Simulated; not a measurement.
**Mn3GaC: all-electron results**

```yaml
crystal:
  lattice:
    - [3.89600, 0.00000, 0.00000]
    - [0.00000, 3.89600, 0.00000]
    - [0.00000, 0.00000, 3.89600]
  atoms:
    - { symbol: Mn, position: [0.00000, 0.50000, 0.50000] }
    - { symbol: Mn, position: [0.50000, 0.00000, 0.50000] }
    - { symbol: Mn, position: [0.50000, 0.50000, 0.00000] }
    - { symbol: Ga, position: [0.00000, 0.00000, 0.00000] }
    - { symbol: C, position: [0.50000, 0.50000, 0.50000] }
```

Atom numbers follow the list: Mn1, Mn2, Mn3, Ga4, C5.

The geometry is COD entry 1008110, unchecked; take it as a test cell.

The magnetic state is the one reached from the start moments; no search over orders was made, so it needn't be the ground state.

All numbers are computed: DFT, PBE, all-electron LAPW, scalar-relativistic; DFT, PBE, all-electron PAW with datasets made for the crystal, scalar-relativistic.

For LAPW: a Γ-centred 8×8×8 k mesh, Fermi–Dirac smearing of 0.05 eV, basis error target 1 meV/atom, spin-polarised from start moments Mn1 4, Mn2 4, Mn3 4 μB. The crystal-made all-electron datasets (AE datasets) take a cutoff of 420 eV at this cell. The runs share mesh, smearing and spin set-up. Values come from LAPW unless marked.

```json
{"Moments in the spheres": "Mn1 1.72, Ga4 -0.08, C5 -0.14 μB", "Volume per atom": "11.83 Å³"}
```

(1) Predict this quantity. Pressure at this cell.

(2) Give the computed value. Löwdin charges (with 0.31 e of the cell spilling out of the atomic basis, so their sizes and signs hang on that basis).

(3) Predict this quantity. Band gap.

(4) Moment of the cell: what does the calculation give?

(5) Give the computed value. Density of states at the Fermi level (0.2 eV bin).

(6) Give the computed value. Contact hyperfine fields (crystal-made datasets).

Answers

(1) -10.63 GPa.

(2) Mn1 0.68, Ga4 -0.82, C5 -0.90 e.

(3) none: bands cross the Fermi level, a metal.

(4) 5.02 μB.

(5) 6.71 states/eV per cell.

(6) Mn1 -14.9, Ga4 -27.9, C5 -4.3 T, core polarisation included, positive along the moment of the spin-up electrons.

Of two timed runs behind this (inputs of 5 atoms), the shorter needed 2 min of wall time and the longer 2.1 min, on 2 threads (processor not recorded). The program was a development build.
